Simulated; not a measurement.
CuO:

```
CELL_PARAMETERS angstrom
0.00000 -2.11656 -2.11656
-2.11656 0.00000 -2.11656
2.11656 2.11656 -4.23312
ATOMIC_POSITIONS crystal
Cu 0.50535 0.47673 0.49068
Cu 0.02554 0.96738 0.98505
O 0.74687 0.77205 0.76076
O 0.26769 0.27068 0.26064
```

The cell comes from a database or a generator and needn't be the stable form of this composition.

The cell isn't the ideal one: atoms moved at random, drawn with an rms of 0.05 Å.

A run of the program on this cell left the log below. Logs are shortened: lines on timing, memory, paths and dates and some standing lists are left out, and cuts for length are marked.

```text
Warning: RAYON_NUM_THREADS=2 ignored (pool sized by the plan → 2); use --threads N
Cu: projections on atomic orbitals take those of the free atom 1s2 2s2 2p6 3s2 3p6 3d10 4s1, of charge +0.00 (hamiltonian.pseudopotentials.projection_atoms)
O: projections on atomic orbitals take those of the free atom 1s2 2s2 2p4, of charge +0.00 (hamiltonian.pseudopotentials.projection_atoms)
LAPW: plane waves up to 10.962 Å⁻¹, error target 1.0e-3 eV per atom; small_component_spin mean_spin; O in spheres of 0.857 Å, 8 of its electrons in bands, Dirac shells []; Cu in spheres of 1.056 Å, 19 of its electrons in bands, Dirac shells [] (how accurate: hamiltonian.pseudopotentials.lapw.basis_error, Limitations)
Engine: dft, x86_64-unknown-linux-gnu
Pseudopotentials: kind: all_electron
Pseudopotential: Cu, LAPW, valence charge 19, lapw/all_electron/scalar/gaussian/Cu, Koelling and Harmon's equation, gaussian nucleus
Pseudopotential: O, LAPW, valence charge 8, lapw/all_electron/scalar/gaussian/O, Koelling and Harmon's equation, gaussian nucleus
Functional definition: PBE
  parameter kappa = 0.804
  parameter beta = 0.06672455060314922
  exchange = pbe_x(kappa = kappa, mu = beta*pi^2/3)
  correlation = pbe_c(beta = beta)
Crystal: 4 atoms, lattice volume = 37.927 Å³
Basis set: ecut = 457.83316409566197 eV, 821 PW (Γ), exchange–correlation at level 2
Bands: 33, of which v1, the nominal top of the filled ones, is band 27 counted from 1 (26 counted from 0)
Symmetry: 1 space group operations
Space group: P1 (ITA 1), of the structure as read, at distance tolerance 3.4e-5 Å
k-points: 304 of 600 (time reversal used)
Non-local potential: Cu, projectors of the file, none
Non-local potential: O, projectors of the file, none
Initial density: superposition of atomic densities (chi_scale 0.1, normalization cell, long waves kept (reshape's long-wave potential 0.01 eV rms))
[... 21 lines left out ...]
SCF converged after 14 iterations
Free energy (F): -94161.752331 eV
Harris-Foulkes:  -94161.752331 eV  (|F-HF|=6.62e-8)
Internal energy: -94161.726446 eV  (E = F + TS)
E sigma→0 (E₀):  -94161.739389 eV
Entropy (-TS):   -0.025885 eV (-6.471 meV/atom)
Fermi energy:    13.155563 eV
--- Per-component energies (eV) ---
  E_band       = -2764.011786
  E_kinetic    = 95706.530430
  E_xc         = -4144.859074
  E_electrostatic = -185723.397803  (all electrons and nuclei)
  E_smearing   = -0.025885  (= −TS)
  E_closure    = 0.000000  (closes the sum)
  E_atoms      = -94142.871920  (free atoms, spherical and without spin; not in F)
  Σ components = -94161.752331   (vs F -94161.752331, Δ=0.00e0)
  Basis errors (estimates in eV, not in F): energy 4.4e-4 per atom: plane waves 4.0e-4 (2.3e-4 summed), levels above the bands 4.1e-96, relativity 9.3e-8, radial functions 4.1e-5, core shells 1.1e-8; eigenvalues (radial functions only) 5.9e-6; not estimated: angular momenta, meshes, grids; target (lapw.basis_error) 1.0e-3; muffin-tin radii O 0.857 Å, Cu 1.056 Å
--- Forces (eV/Å), atoms counted from 1 ---
  atom   1  Cu    -0.34615846     0.07938270    -1.21043619
  atom   2  Cu    -0.18042865     0.57971547    -1.07764551
  atom   3  O      0.22805941    -0.31009370     1.13098605
  atom   4  O      0.29852391    -0.34900705     1.15710569
  max |Σ_I F_I| component: 1.00e-5 eV/Å
--- Stress (GPa, compression-positive) ---
        2.991932       0.260881      -0.838572
        0.260881       3.955136       1.034760
       -0.838572       1.034760      10.762067
  P = ⅓ Tr σ = 5.9030 GPa (59.030 kbar)
--- Band table (eV; the first three rows and the last of 304) ---
  k-point 0: bands = ["-493.3628", "-493.2806", "-99.0252", "-99.0169", "-56.4834", "-56.4316", "-56.4044", "-56.3964", "-56.3748", "-56.3479", "-6.5231", "-5.2507", "5.5836", "8.0649", "8.2464", "9.6029", "9.8899", "9.9136", "10.6667", "10.8611", "11.2392", "11.2803", "11.5569", "11.6044", "11.7118", "11.9987", "13.6612", "13.8261", "14.5029", "19.0035", "22.5479", "26.9823", "27.1860"]
  k-point 1: bands = ["-493.3628", "-493.2806", "-99.0251", "-99.0169", "-56.4833", "-56.4316", "-56.4039", "-56.3969", "-56.3748", "-56.3480", "-6.4507", "-5.3499", "5.8156", "8.1416", "8.3310", "9.2098", "9.6496", "9.9317", "10.6819", "10.8191", "11.1794", "11.2305", "11.2626", "11.6320", "11.9384", "12.2241", "13.5971", "13.7367", "15.0324", "18.8150", "22.8279", "27.2320", "27.4226"]
  k-point 2: bands = ["-493.3628", "-493.2806", "-99.0251", "-99.0169", "-56.4832", "-56.4315", "-56.4026", "-56.3984", "-56.3748", "-56.3481", "-6.2474", "-5.6055", "6.4590", "8.3130", "8.4349", "8.5808", "9.2238", "9.5196", "10.7587", "10.8339", "11.0653", "11.1223", "11.1509", "11.4563", "12.4599", "12.6497", "13.3796", "13.4783", "16.1255", "18.2242", "23.6985", "27.0289", "27.9482"]
  k-point 303: bands = ["-493.3628", "-493.2806", "-99.0243", "-99.0161", "-56.4903", "-56.4372", "-56.4035", "-56.4017", "-56.3820", "-56.3510", "-5.2764", "-5.1343", "6.4570", "6.6700", "7.9083", "8.0029", "8.5958", "8.7767", "10.7696", "10.8740", "11.3351", "11.3514", "11.5683", "11.5820", "12.3741", "12.4707", "12.7090", "12.7380", "20.1406", "20.2870", "22.5733", "22.9833", "24.6956"]
--- Löwdin populations: 4 sites ---
  site symbol       q [e]
     0     Cu     27.9409
     1     Cu     27.9410
     2      O      8.9454
     3      O      8.9383
  spilling = 0.003168 (of n_electrons = 74.000000)
```

Task: What input gives this log?

Result: Single point with PBE, no spin polarisation. The files as run (others can give the same):

input.yaml
```yaml
crystal:
  lattice:
    - [0.0, -2.11656, -2.11656]
    - [-2.11656, 0.0, -2.11656]
    - [2.11656, 2.11656, -4.23312]
  atoms:
    - { symbol: Cu, position: [0.505352, 0.476729, 0.490678] }
    - { symbol: Cu, position: [0.025538, 0.967382, 0.985054] }
    - { symbol: O, position: [0.746869, 0.772051, 0.760763] }
    - { symbol: O, position: [0.267686, 0.270683, 0.260642] }
kpoints:
  mp_grid: { grid: [10, 10, 6] }
scf:
  occupations: { method: fermi_dirac, width: 0.05 }
hamiltonian:
  xc: pbe
  pseudopotentials: { kind: all_electron, lapw: { basis_error: 0.001 } }
output:
  forces: true
  stress: true
  eigenvalues: true
  populations: true
```

Potentials or basis: all-electron LAPW, scalar-relativistic.
Run with:
```console
$ dft run input.yaml --threads 2 --pin off --max-ram 6144MiB --backend cpu --events-out ev --progress --plain --runs-dir out
```

Caveat: the run has no spin polarisation; semilocal functionals often make such compounds metallic where correlation or magnetic order opens a gap, which also shifts bond lengths.

Run time: the PBE single point behind this (4 atoms in its input) needed 4.2 min of wall time on 2 threads of Intel Xeon Platinum 8259CL (Skylake/Cascade Lake), with a peak memory of 1.3 GiB. The host was shared with other jobs. The program was a development build.
